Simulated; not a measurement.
PtSe2 (Sudovikovite):

```xyz
3
Lattice="3.7240 0.0000 0.0000 -1.8620 3.2251 0.0000 0.0000 0.0000 5.0620" Properties=species:S:1:pos:R:3 pbc="T T T"
Pt    0.0000    0.0000    0.0000
Se    1.8620    1.0750    3.7965
Se    0.0000    2.1501    1.2655
```

Program: an electronic-structure code. Alike in all runs: task band structure; potentials or basis all-electron LAPW, scalar-relativistic; no spin polarisation; cell as given; k mesh 8 × 8 × 5; smearing fermi-dirac 0.05 eV; basis error allowed 0.002 eV/atom.

Task: Order these runs on this cell by their pressure, lowest first.
A. level PBEsol; cutoff (eV) 292
B. level r2SCAN; cutoff (eV) 292
C. level PBE; cutoff (eV) 292
D. level LDA; cutoff (eV) 293

Result: D (-0.4 GPa), A (2.1 GPa), B (4.9 GPa), C (7.3 GPa).

Timing: 4 timed runs behind this (inputs of 3 atoms) needed 24 to 32 s of wall time each, on 2 threads of Arm Neoverse V2. The hosts were shared, and the program was a development build.
